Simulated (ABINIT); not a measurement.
Runs of ABINIT 10.8.3 (patched build) on MnSe. Symmetry: Fm-3m, No. 225, cubic system. The conventional cell has a = 5.469 Å, b = 5.469 Å, c = 5.469 Å, α = 90.00°, β = 90.00°, γ = 90.00°. Se (site symmetry m-3m) has 6 Mn at 2.73 Å as nearest neighbours. Mn (site symmetry m-3m) is surrounded by 6 Se at 2.73 Å. The cell is a database's computed one.

| task | level | potentials or basis | cell | k mesh | cutoff (eV) | cutoff smearing ecutsm (Ha) | stop of the response cycle (tolvrs) | q mesh | acoustic sum rule (asr) | cell freedom (optcell) | gap on the mesh (eV) | pressure (GPa) | moment (μB) |
| --- | --- | --- | --- | --- | --- | --- | --- | --- | --- | --- | --- | --- | --- |
| phonon dispersion | PBEsol | PseudoDojo NC SR PBEsol v0.4.1 standard | cell relaxed at zero pressure by an earlier run | 4 × 4 × 4, with 4 shifts | 1306 | 0.5 | 1e-08 | 2 × 2 × 2 | 1 | - | - | 0.9 | 4.52 |
| single point | LDA | PseudoDojo NC SR LDA v0.4.1 standard | as given | 6 × 6 × 6 | 1306 | - | - | - | - | - | none | -9.9 | (c) |
| phonons | LDA | PseudoDojo NC SR LDA v0.4.1 standard | as given | 4 × 4 × 4, with 4 shifts | 1306 | - | 1e-08 | - | 1 | - | - | -9.2 | 4.64 |
| single point | PBEsol | PseudoDojo NC SR PBEsol v0.4.1 standard | cell relaxed | 6 × 6 × 6 | 1306 | - | - | - | - | - | none | 0.0 | (a) |
| relaxation of cell and atoms | PBEsol | PseudoDojo NC SR PBEsol v0.4 stringent | relaxed | 6 × 6 × 6 | 1769 | 0.5 | - | - | - | 2 | none | 0.0 | (b) |

Alike in all rows: spin collinear, ferromagnetic start; smearing fermi-dirac 0.05 eV.

**Question.** Fill in the values left out.

**Answer.** (a) 4.45; (b) 4.44; (c) 4.56.

Caveats: a cell with one magnetic atom can't hold antiferromagnetic order, which such compounds often take; semilocal functionals often make such compounds metallic where correlation or magnetic order opens a gap, which also shifts bond lengths (some runs); the mesh is coarse for a metal's response (some runs); this build's spin-polarised response under this functional may be imprecise (some runs); the cell is more than 3 GPa from zero pressure, which shifts response properties (some runs).

A k mesh can miss the band edges, and the runs leave out spin-orbit coupling on Se.

A gap of «none» marks a metal or a gap under the smearing width.

The runs don't all hold the same shells in valence.

Run times: 5 timed runs behind this took 27 s to 38 min of wall time each (median 6.6 min), on 1 to 4 threads or MPI ranks of Arm Neoverse V1 or Intel Xeon 6975P-C (Granite Rapids). Among them: PBEsol single point (2 atoms), 27 s on 4 MPI ranks; LDA single point (2 atoms), 2.8 min on one thread; PBEsol cell relaxation (2 atoms), 6.6 min on 4 MPI ranks; LDA phonon run, 17 min on one thread. The times give a sense of scale, and aren't a controlled comparison. The hosts were shared with other jobs, which can slow a run.
